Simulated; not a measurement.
## K2SnH12N6: which input changes reach the field gradients?

Cell: a computed structure from the Materials Project (it need not be an observed phase), taken as it stands.

```yaml
crystal:
  lattice:
    - [3.27072, 1.88835, 6.70540]
    - [-3.27072, 1.88835, 6.70540]
    - [0.00000, -3.77670, 6.70540]
  atoms:
    - { symbol: K, position: [0.81955, 0.81955, 0.81955] }
    - { symbol: K, position: [0.18045, 0.18045, 0.18045] }
    - { symbol: Sn, position: [0.00000, 0.00000, 0.00000] }
    - { symbol: H, position: [0.71681, 0.31463, 0.74176] }
    - { symbol: H, position: [0.74176, 0.71681, 0.31463] }
    - { symbol: H, position: [0.31463, 0.74176, 0.71681] }
    - { symbol: H, position: [0.28319, 0.68537, 0.25824] }
    - { symbol: H, position: [0.25824, 0.28319, 0.68537] }
    - { symbol: H, position: [0.68537, 0.25824, 0.28319] }
    - { symbol: H, position: [0.54256, 0.32882, 0.00873] }
    - { symbol: H, position: [0.00873, 0.54256, 0.32882] }
    - { symbol: H, position: [0.32882, 0.00873, 0.54256] }
    - { symbol: H, position: [0.45743, 0.67118, 0.99127] }
    - { symbol: H, position: [0.99127, 0.45743, 0.67118] }
    - { symbol: H, position: [0.67118, 0.99127, 0.45743] }
    - { symbol: N, position: [0.66594, 0.20500, 0.92631] }
    - { symbol: N, position: [0.92631, 0.66594, 0.20500] }
    - { symbol: N, position: [0.20500, 0.92631, 0.66594] }
    - { symbol: N, position: [0.33406, 0.79500, 0.07369] }
    - { symbol: N, position: [0.07369, 0.33406, 0.79500] }
    - { symbol: N, position: [0.79500, 0.07369, 0.33406] }
```

Atom numbers follow the list; atoms alike are taken as one site, whose name carries the number of the first.

Reference run. All values are calculated (DFT, PBE, plane waves and PAW, scalar-relativistic, 420 eV cutoff, Γ-centred 5×5×5 k-points, Fermi–Dirac smearing 0.02 eV), not measured.

It gives V_zz (10²¹ V/m²) N -6.10 (η 0.71), H10 3.61 (η 0.08), Sn 1.15 (η 0.00), among others. Each of these runs changes the input as listed (caps on SCF iterations aside):

A. basis.ecutwfc: not typed → 600 eV
B. scf.max_iter: not typed → 3

(1) How does each run end, and how far do the gradients move?

Answers

(1) 

```tsv
run	N V_zz (η)	H10 V_zz (η)	Sn V_zz (η)	largest change of a gradient tensor, all atoms	note
A	-6.10 (0.71)	3.58 (0.08)	1.15 (0.00)	0.03	converged
B	–	–	–	–	not converged
```

Run A moves a gradient tensor by up to 0.03, on H10 (V_zz from 3.61 to 3.58). Run B holds a cap of too few SCF iterations.

On the reference run: Without spin–orbit coupling (the program notes it for Sn) the gradients can shift by some per cent, and by up to a factor of two, as the program warns.

Time and hardware: 3 timed runs behind this (inputs of 21 atoms; 1 unconverged or failed) lasted 23 to 51 s of wall time each, on one thread of Arm Neoverse V1. Launch command: `dft run input.yaml --threads 1 --pin off --max-ram 2560MiB --backend cpu --events-out ev --progress --plain --runs-dir out`. The hosts were shared, so the times are rough. The program was a development build.
